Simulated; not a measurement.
EuAgP:

```
CELL_PARAMETERS angstrom
4.39500 0.00000 0.00000
-2.19750 3.80618 0.00000
0.00000 0.00000 8.05700
ATOMIC_POSITIONS crystal
Eu 0.00000 0.00000 0.50000
Eu 0.00000 0.00000 0.00000
Ag 0.66667 0.33333 0.25000
Ag 0.33333 0.66667 0.75000
P 0.66667 0.33333 0.75000
P 0.33333 0.66667 0.25000
```

```yaml
Program: an electronic-structure code
Task: single point
Functional: PBE
Potentials_or_basis: built-in PAW
Cutoff: "420 eV (not typed: the program's choice for these potentials)"
k_mesh: 7 × 7 × 4
Occupations: fermi-dirac, width 0.05 eV
Spin: collinear spin, ferromagnetic start
Starting_moments: "[7.0, 7.0, 0.0, 0.0, 0.0, 0.0] μB"
```

On this cell: pressure -0.5 GPa; largest force under 0.003 eV/Å; net moment 14.00 μB per cell; site moments Eu +6.81; Ag +0.00; P -0.05 μB; band gap on the k mesh none (metal or under the smearing width).

The same run follows on a disturbed copy (atoms moved at random, drawn with an rms of 0.05 Å):

```
Eu Ag P
1.0
     4.39500    0.00000    0.00000
    -2.19750    3.80618    0.00000
     0.00000    0.00000    8.05700
Eu Ag P
2 2 2
Cartesian
  0.0244 0.0046 3.9944
  0.0295 -0.0039 -0.0394
  2.2252 1.2395 2.0454
  -0.0091 2.5983 6.0008
  2.1665 1.2451 6.0705
  0.0396 2.5172 2.0050
```

What does the disturbed cell give?

The energy (extrapolated to zero smearing) moves by +5.6 meV/atom; pressure -0.4 GPa; largest force 0.508 eV/Å; net moment 14.00 μB per cell; site moments Eu +6.80, +6.79; Ag +0.00; P -0.05 μB; band gap on the k mesh none (metal or under the smearing width).

Forces in eV/Å, atoms in the order of the input:
```
Eu  -0.047 -0.012  0.084
Eu  -0.077  0.014  0.138
Ag   0.046  0.093 -0.165
Ag   0.012 -0.508  0.011
P    0.148  0.432 -0.071
P   -0.081 -0.019  0.003
```

Stress tensor (GPa, compression positive):
```
-0.65 -0.27 -0.02
-0.27 -0.02  0.00
-0.02  0.00 -0.49
```

Caveats: spin-orbit coupling is left out, which moves the levels of the heavy elements; without U or exact exchange the f levels are misplaced, which can close gaps and shift moments and volumes.

Of two timed runs behind this (PBE single point; inputs of 6 atoms), the shorter took 24 s of wall time and the longer 4.5 min, on 2 threads of Arm Neoverse V1. Launch command: `dft run input.yaml --threads 2 --pin off --max-ram 5120MiB --backend cpu --events-out ev --progress --plain --runs-dir out`. The hosts were shared, so the times are rough. The program was a development build.
